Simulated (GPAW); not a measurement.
Runs of GPAW 26.7.0 on SnPt3. Symmetry: Pm-3m, No. 221, cubic system. Conventional cell: a = 4.000 Å, b = 4.000 Å, c = 4.000 Å, α = 90.00°, β = 90.00°, γ = 90.00°. Around Pt (site symmetry 4/mmm) lie 8 Pt at 2.83 Å and 4 Sn at 2.83 Å. Sn (site symmetry m-3m) is surrounded by 12 Pt at 2.83 Å. 

| level | gap on the mesh (eV) | pressure (GPa) | relaxed volume (Å³/atom) |
| --- | --- | --- | --- |
| PBEsol+D4 | none | 0.1 | (b) |
| PBEsol+D3 | none | 0.0 | (a) |
| PBEsol+D3(BJ)+ATM | none | 0.1 | 15.69 |
| PBEsol+D3(BJ) | none | 0.0 | 15.58 |
| PBEsol | none | 0.0 | 16.05 |

Alike in all rows: task relaxation of cell and atoms; potentials or basis PAW data sets generated in the run's folder for this functional, pw; no spin polarisation; cell relaxed; k mesh 6 × 6 × 6; cutoff (eV) 600; smearing fermi-dirac 0.05 eV.

**Question.** Estimate the missing entries.

**Answer.** (a) 15.59; (b) 15.79.

Caveats: the real-space grid changes only in steps as the cell moves; pairwise dispersion overbinds metals, which lowers pressure and volume (some runs).

A k mesh can miss the band edges, and the runs leave out spin-orbit coupling on Pt, Sn.

A gap of «none» marks a metal or a gap under the smearing width.

Not every run made on this cell is shown here.

Cost: 5 timed runs behind this (inputs of 4 atoms) took 58 to 74 s of wall time each (median 62 s), on one thread of AMD EPYC 9R45 (Zen 5). Of these: PBEsol cell relaxation, 58 s; PBEsol+D4 cell relaxation, 60 s; PBEsol+D3(BJ) cell relaxation, 73 s; PBEsol+D3 cell relaxation, 74 s. This isn't a like-for-like benchmark. The hosts were shared with other jobs.
